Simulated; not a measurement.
**Field gradients against strain in K$_{2}$Se**

```yaml
crystal:
  lattice:
    - [0.00000, 3.83800, 3.83800]
    - [3.83800, 0.00000, 3.83800]
    - [3.83800, 3.83800, 0.00000]
  atoms:
    - { symbol: K, position: [0.25000, 0.25000, 0.25000] }
    - { symbol: K, position: [0.75000, 0.75000, 0.75000] }
    - { symbol: Se, position: [0.00000, 0.00000, 0.00000] }
```

Atom numbers follow the list: K1, K2, Se3.

The cell is COD entry 1011376, as deposited and not checked against the literature; nothing was relaxed.

The calculation used DFT, LDA, all-electron PAW with datasets made for the crystal, scalar-relativistic.

Numerical set-up: a Γ-centred 6×6×6 k mesh, Fermi–Dirac smearing of 0.03 eV, cutoff 200 eV (chosen by the program for this cell), no spin polarisation.

The strain is applied along the Cartesian axes of the cell as listed (the other components stay zero). Fractional coordinates are held (clamped ions).

The columns are Cartesian components of the electric field gradient at the nuclei, in 10²¹ V/m².

Only quantities that a quadratic follows smoothly over the whole series are listed; rougher ones are left out.

```
    εzz  Vzz at K1  Vzz at Se3
-0.0200       0.25       -0.20
 0.0000       0.00        0.00
 0.0100      -0.12        0.12
 0.0200      -0.23        0.26
```

(1) Fit the series and give the gradient–strain slopes.

(2) One run, at εzz = -0.0100, is withheld. Predict its row.

## Answers

(1) Least-squares fits y = p0 + p1 x + p2 x² to the rows give Vzz at K1: p1 = -12, p2 = 27; Vzz at Se3: p1 = 11.5, p2 = 77. The slopes p1 are in 10²¹ V/m² per unit strain, for clamped ions.

(2) The fits give 0.12, -0.11; the run gave 0.12, -0.11.

Cost: 5 timed runs behind this (inputs of 3 atoms) needed 5.8 to 9.6 s of wall time each (median 6.1 s), on one thread of Arm Neoverse V1 or Arm Neoverse V2. Launch command: `dft run input.yaml --threads 1 --pin off --max-ram 4096MiB --backend cpu --events-out ev --progress --plain --runs-dir out`. The hosts were shared with other jobs. The program was a development build.
